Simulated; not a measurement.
## YIn$_{3}$ (Pm-3m)

Method: DFT PBEsol, scalar-relativistic, plane waves, PAW.

Settings: cutoff 420 eV, Γ-centred mesh 10×10×10 on the computed 4-atom cell, Gaussian smearing of 0.10 eV; no spin polarisation.

The structure is relaxed at this level of theory with its symmetry kept. Whether it is the stable form of this composition wasn't checked.

```xyz
4
Lattice="4.5649 0.0000 0.0000 0.0000 4.5649 0.0000 0.0000 0.0000 4.5649" Properties=species:S:1:pos:R:3 pbc="T T T"
Y     0.0000    0.0000    0.0000
In    0.0000    2.2824    2.2824
In    2.2824    0.0000    2.2824
In    2.2824    2.2824    0.0000
```

```json
{
  "Space group": "Pm-3m (No. 221)",
  "Volume per atom": "160.5 bohr³",
  "Formation energy from the elements' standard states (uncorrected)": "-0.492 eV/atom",
  "Kohn–Sham band gap": "none (metal)",
  "Density of states at the Fermi level": "2.17 states/eV per cell",
  "Löwdin character within 0.5 eV of the Fermi level": "In 5p 44 %, Y 4d 34 %, In 5s 18 %",
  "Bulk modulus": "63 GPa",
  "Its pressure derivative": "4.7",
  "Bader charges (e)": "Y (1 in the cell) 1.30, In (3 in the cell) -0.43"
}
```

Run times: 11 of the runs behind this took 1.7 to 75 s of wall time each (median 11 s), on 1 to 4 threads of Arm Neoverse V1 or Intel Xeon Platinum 8259CL (Skylake/Cascade Lake), where recorded. Some hosts were shared, and the program was a development build.
